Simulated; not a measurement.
# ZrPbO3 (Pm-3m): further runs

Aim: see how the results for ZrPbO3 move with the level of theory and the settings. Levels: revPBE, BLYP. Tasks: band structure.

All numbers are computed with an electronic-structure code; they aren't measurements. Logs are shortened: lines on timing, memory, paths and dates and some standing lists are left out, and cuts for length are marked.

**1. The crystal as given**

It takes space group Pm-3m (No. 221, cubic). The conventional cell has a = 4.209 Å, b = 4.209 Å, c = 4.209 Å, α = 90.00°, β = 90.00°, γ = 90.00°. Pb (site symmetry m-3m) is surrounded by 12 O at 2.98 Å. Around Zr (site symmetry m-3m) lie 6 O at 2.10 Å. O (site symmetry 4/mmm) has 2 Zr at 2.10 Å as nearest neighbours.

The cell is a database's computed one.

**2. Band structure, revPBE**

Contents of input.yaml:

```yaml
crystal:
  lattice:
    - [4.208933, 0.0, 0.0]
    - [0.0, 4.208933, 0.0]
    - [0.0, 0.0, 4.208933]
  atoms:
    - { symbol: Pb, position: [0.5, 0.5, 0.5] }
    - { symbol: Zr, position: [0.0, 0.0, 0.0] }
    - { symbol: O, position: [0.0, 0.5, 0.0] }
    - { symbol: O, position: [0.0, 0.0, 0.5] }
    - { symbol: O, position: [0.5, 0.0, 0.0] }
hamiltonian:
  xc: revpbe
  pseudopotentials: { kind: paw }
kpoints:
  mp_grid: { grid: [6, 6, 6] }
  band_path:
    path:
      - [[0.0, 0.0, 0.0], [0.0, 0.5, 0.0], [0.5, 0.5, 0.0], [0.0, 0.0, 0.0], [0.5, 0.5, 0.5], [0.0, 0.5, 0.0]]
      - [[0.5, 0.5, 0.0], [0.5, 0.5, 0.5]]
    npoints: 14
scf:
  occupations: { method: fermi_dirac, width: 0.05 }
  n_extra_bands: 12
output:
  forces: true
  stress: true
  eigenvalues: true
  fatbands: true
```

Potentials or basis: built-in PAW.

Started as:

```console
$ dft run input.yaml --threads 2 --pin off --max-ram 5632MiB --backend cpu --events-out ev --progress --plain --runs-dir out
```

The log of the run:

```text
Warning: RAYON_NUM_THREADS=2 ignored (pool sized by the plan → 2); use --threads N
scf.n_extra_bands = 12 over 22 filled bands (N_el = 44.0): the run solves 34 bands
Engine: dft, x86_64-unknown-linux-gnu
Pseudopotentials: kind: paw
Pseudopotential: Pb, paw, valence charge 14, recommended cutoff 420 eV (normal), Pb.paw
Pseudopotential: Zr, paw, valence charge 12, recommended cutoff 420 eV (normal), Zr.paw
Pseudopotential: O, paw, valence charge 6, recommended cutoff 420 eV (normal), O.paw
Functional definition: revPBE
  parameter kappa = 1.245
  parameter beta = 0.06672455060314922
  exchange = pbe_x(kappa = kappa, mu = beta*pi^2/3)
  correlation = pbe_c(beta = beta)
Crystal: 5 atoms, lattice volume = 74.562 Å³
Basis set: ecut = 420 eV, 1419 PW (Γ), exchange–correlation on 60×60×60 points (8 copies of the dense FFT grid, shifted against one another)
Bands: 34, of which v1, the nominal top of the filled ones, is band 22 counted from 1 (21 counted from 0)
Symmetry: 48 space group operations
Space group: Pm-3m (ITA 221), of the structure as read, at distance tolerance 4.2e-5 Å
k-points: 20 of 216
Non-local potential: Pb, projectors of the file, l = 0: 2, l = 1: 2, l = 2: 2, l = 3: 2
Non-local potential: Zr, projectors of the file, l = 0: 3, l = 1: 2, l = 2: 2, l = 3: 2
Non-local potential: O, projectors of the file, l = 0: 2, l = 1: 2, l = 2: 1
PAW form: soft (Blöchl's): semilocal exchange-correlation on the pseudo side does not see the compensation charge
PAW frozen core: Pb, regenerated for the run's functional, and the local potential with it (the file was generated under x = pbe(κ = 0.804, μ = 0.2195149727645171), c = pbe(β = 0.06672455060314922))
PAW frozen core: Zr, regenerated for the run's functional, and the local potential with it (the file was generated under x = pbe(κ = 0.804, μ = 0.2195149727645171), c = pbe(β = 0.06672455060314922))
PAW frozen core: O, regenerated for the run's functional, and the local potential with it (the file was generated under x = pbe(κ = 0.804, μ = 0.2195149727645171), c = pbe(β = 0.06672455060314922))
PAW one-centre angular grid: Pb, 590 points (default); XC on 64 Gauss nodes
PAW one-centre angular grid: Zr, 590 points (default); XC on 64 Gauss nodes
PAW one-centre angular grid: O, 110 points (default); XC on 64 Gauss nodes
Initial density: superposition of atomic densities (neutral atoms: chi_scale 0, normalization atom), corrected by the library's trained network
Initial wavefunctions: pseudopotential atomic-orbital guess
Functional: x = revpbe(κ = 1.245, μ = 0.2195149727645171), c = pbe(β = 0.06672455060314922)
SCF iter   1: F=—  HF=-17816.721225 eV  |F-HF|=—  |Δ(HF+E_count)|=         —  Δρ=2.75e-3  dr2=7.90e-3  ethr=1.77e-3  ⟨swp⟩=6.2  Hψ=3299  notcnv=0  defer=3
preconditioner: auto → Resta (q_TF=auto, 2.499 Å⁻¹)  ε∞=3.1  [insulator: Δε(μ)=2.402 eV  Ē_g=19.093 eV  σ=0.050 eV  W_gap=1.00  n_scr=18 (ndim 8)  ℏωp=27.9 eV  f_vac=0.000  D(μ)=0.00/eV (n_scr^D=0)  ε∞_Penn≈3.1]
SCF iter   2: F=—  HF=-17816.719661 eV  |F-HF|=—  |Δ(HF+E_count)|=   1.56e-3  Δρ=1.48e-3  dr2=2.79e-3  ethr=1.80e-5  ⟨swp⟩=1.4  Hψ=849  notcnv=0  defer=33
SCF iter   3: F=—  HF=-17816.718910 eV  |F-HF|=—  |Δ(HF+E_count)|=   7.51e-4  Δρ=2.36e-4  dr2=7.64e-5  ethr=6.33e-6  ⟨swp⟩=2.5  Hψ=913  notcnv=0  defer=33
SCF iter   4: F=—  HF=-17816.718862 eV  |F-HF|=—  |Δ(HF+E_count)|=   4.82e-5  Δρ=5.71e-5  dr2=2.34e-6  ethr=1.74e-7  ⟨swp⟩=2.4  Hψ=964  notcnv=0  defer=33
iter 5 did not close the SCF: its close was put off for the readings that it lacked (scf_convergence_deferred on its scf_iter line)
SCF iter   5: F=-17816.718864 eV  HF=-17816.718864 eV  |F-HF|=9.77e-8  |Δ(HF+E_count)|=   1.73e-6  Δρ=1.26e-5  dr2=9.43e-8  ethr=5.31e-9  ⟨swp⟩=2.2  Hψ=909  notcnv=0  defer=33
SCF iter   6: F=-17816.718864 eV  HF=-17816.718864 eV  |F-HF|=9.72e-9  |Δ(HF+E_count)|=   1.29e-7  Δρ=2.69e-6  dr2=3.95e-9  ethr=2.14e-10  ⟨swp⟩=7.7  Hψ=3064  notcnv=0
SCF 1 converged in 6 iterations: F = -17816.718864 eV  dr2 = 3.95e-9
NSCF: frozen V_eff on 86 k-points
SCF converged after 6 iterations
Free energy (F): -17816.718864 eV
Harris-Foulkes:  -17816.718864 eV  (|F-HF|=9.72e-9)
Internal energy: -17816.718864 eV  (E = F + TS)
E sigma→0 (E₀):  -17816.718864 eV
Fermi energy:    10.441778 eV
--- Per-component energies (eV) ---
  E_band       = -142.901481
  E_kinetic    = 1144.291282
  E_local      = -2565.901472  (includes V_loc(G=0)·N_el)
  E_nonlocal   = 566.312613
  E_hartree    = 915.802235
  E_xc         = -607.433627
  E_vxc        = -608.493404  (∫ρ·V_xc dr)
  E_paw        = -13846.114182  (= ΣΔE_a)
  E_vpaw       = -510.721224  (= ΣTr[D̂ρ^β])
  E_aug_tail   = 0.007344  (compensation charges beyond the density's cutoff)
  E_ewald      = -3423.636094
  E_core_change = -0.046964  (= ΣΔE_core)
  E_smearing   = -0.000000  (= −TS)
  E_closure    = 0.000000  (closes the sum)
  Σ components = -17816.718864   (vs F -17816.718864, Δ=0.00e0)
--- Forces (eV/Å), atoms counted from 1 ---
  atom   1  Pb     0.00000000     0.00000000    -0.00000000
  atom   2  Zr    -0.00000000    -0.00000000     0.00000000
  atom   3  O      0.00000000    -0.00000000     0.00000000
  atom   4  O      0.00000000     0.00000000     0.00000000
  atom   5  O     -0.00000000    -0.00000000     0.00000000
  max |Σ_I F_I| component: 1.51e-28 eV/Å
--- Stress (GPa, compression-positive) ---
        0.040727       0.000000       0.000000
        0.000000       0.040727       0.000000
       -0.000000       0.000000       0.040727
  P = ⅓ Tr σ = 0.0407 GPa (0.407 kbar)
--- Band table (eV; the first three rows and the last of 20) ---
  k-point 0: bands = ["-37.9884", "-16.1131", "-16.1131", "-16.1131", "-7.4925", "-7.1756", "-7.1756", "-6.7308", "-6.7308", "-6.7308", "-6.5311", "-6.5311", "2.9147", "6.8038", "6.8038", "6.8038", "8.2864", "8.2864", "8.2864", "8.7627", "8.7627", "8.7627", "12.8735", "12.8735", "12.8735", "15.4206", "15.4206", "15.4206", "16.3542", "16.3542", "18.7237", "18.7237", "19.9768", "25.1961"]
  k-point 1: bands = ["-37.9877", "-16.1735", "-16.1117", "-16.1117", "-7.3982", "-7.1363", "-7.0622", "-6.7347", "-6.7347", "-6.7304", "-6.5720", "-6.4784", "2.7241", "6.8360", "6.8360", "6.8755", "8.1111", "8.1111", "8.2271", "8.2381", "8.7243", "8.7243", "12.8847", "13.3431", "13.3431", "14.2082", "15.2987", "15.2987", "16.3833", "17.2100", "19.0327", "19.4218", "21.0999", "24.3909"]
  k-point 2: bands = ["-37.9863", "-16.2893", "-16.1090", "-16.1090", "-7.2843", "-7.0320", "-6.8646", "-6.7423", "-6.7423", "-6.7296", "-6.6794", "-6.2423", "2.3974", "6.0547", "6.8748", "6.8748", "7.8104", "7.8104", "8.1139", "8.5290", "8.7251", "8.7251", "12.4830", "12.9075", "14.0399", "14.0399", "15.2932", "15.2932", "16.4287", "18.4348", "19.7691", "20.4680", "23.3818", "23.3818"]
  k-point 19: bands = ["-37.9800", "-16.3306", "-16.3306", "-16.3306", "-6.9175", "-6.9175", "-6.9175", "-6.7091", "-6.7091", "-5.8631", "-5.8631", "-5.8631", "3.1924", "4.9577", "4.9577", "4.9577", "5.4754", "5.4754", "5.7697", "9.2064", "9.2064", "9.2064", "14.7017", "14.7017", "14.7017", "16.1042", "16.1042", "16.1042", "19.5788", "19.5788", "19.5788", "21.0435", "21.0435", "23.4425"]
```

It took 5.1 s on 2 threads of AMD EPYC 7R13 (Zen 3), shared host; peak memory 0.45 GiB.

What came out:

```yaml
Free_energy: -17816.7189 eV
Pressure: 0.0 GPa
Band_gap_on_the_k_mesh: 2.35 eV, indirect (least direct gap 2.49 eV)
Band_gap_along_the_path: 2.35 eV, indirect (least direct gap 2.49 eV)
```

Levels at the corners of the path, in eV from the valence-band top:
| point | band 19 | band 20 | band 21 | band 22 | band 23 | band 24 | band 25 | band 26 |
| --- | --- | --- | --- | --- | --- | --- | --- | --- |
| Γ | -0.94 | -0.46 | -0.46 | -0.46 | 3.65 | 3.65 | 3.65 | 6.19 |
| X | -1.17 | -0.49 | -0.49 | -0.14 | 2.35 | 3.69 | 4.92 | 4.92 |
| M | -1.94 | -1.65 | -0.87 | 0.00 | 4.25 | 4.30 | 4.30 | 5.66 |
| Γ | -0.94 | -0.46 | -0.46 | -0.46 | 3.65 | 3.65 | 3.65 | 6.19 |
| R | -3.46 | -0.02 | -0.02 | -0.02 | 5.48 | 5.48 | 5.48 | 6.88 |
| X | -1.17 | -0.49 | -0.49 | -0.14 | 2.35 | 3.69 | 4.92 | 4.92 |
| M | -1.94 | -1.65 | -0.87 | 0.00 | 4.25 | 4.30 | 4.30 | 5.66 |
| R | -3.46 | -0.02 | -0.02 | -0.02 | 5.48 | 5.48 | 5.48 | 6.88 |

Caveat: the pressure holds a Pulay correction of +0.5 GPa for the finite cutoff; spin-orbit coupling is left out, which as a rule narrows the gap of such compounds by several tenths of an eV; the PAW data sets come from PBE, with cores solved anew for the run's functional, which leaves a small shift of forces and pressure. revPBE gaps usually lie below the measured ones, often by a third to a half.

**3. Band structure, BLYP**

Edit input.yaml of step 2 so:

```diff
@@ -12,3 +12,3 @@
 hamiltonian:
-  xc: revpbe
+  xc: blyp
   pseudopotentials: { kind: paw }
@@ -28,2 +28,2 @@
   eigenvalues: true
-  fatbands: true
+  fatbands: false
```

Potentials or basis: built-in PAW.

Started as:

```console
$ dft run input.yaml --threads 2 --pin off --max-ram 5632MiB --backend cpu --events-out ev --progress --plain --runs-dir out
```

It took 3.6 s on 2 threads of AMD EPYC 7R13 (Zen 3), shared host; peak memory 0.43 GiB.

Results (log left out):

| Item | Value |
| --- | --- |
| Free energy | -17844.5319 eV |
| Pressure | 2.0 GPa |
| Band gap on the k mesh | 2.37 eV, indirect (least direct gap 2.54 eV) |
| Band gap along the path | 2.37 eV, indirect (least direct gap 2.54 eV) |

Levels at the corners of the path, in eV from the valence-band top:
```
point  band 20  band 21  band 22  band 23  band 24  band 25
    Γ    -0.47    -0.47    -0.47     3.69     3.69     3.69
    X    -0.49    -0.49    -0.17     2.37     3.73     4.88
    M    -1.69    -0.87     0.00     4.16     4.27     4.27
    Γ    -0.47    -0.47    -0.47     3.69     3.69     3.69
    R    -0.02    -0.02    -0.02     5.40     5.40     5.40
    X    -0.49    -0.49    -0.17     2.37     3.73     4.88
    M    -1.69    -0.87     0.00     4.16     4.27     4.27
    R    -0.02    -0.02    -0.02     5.40     5.40     5.40
```

Caveat: the pressure holds a Pulay correction of +0.6 GPa for the finite cutoff; spin-orbit coupling is left out, which as a rule narrows the gap of such compounds by several tenths of an eV; the PAW data sets come from PBE, with cores solved anew for the run's functional, which leaves a small shift of forces and pressure.
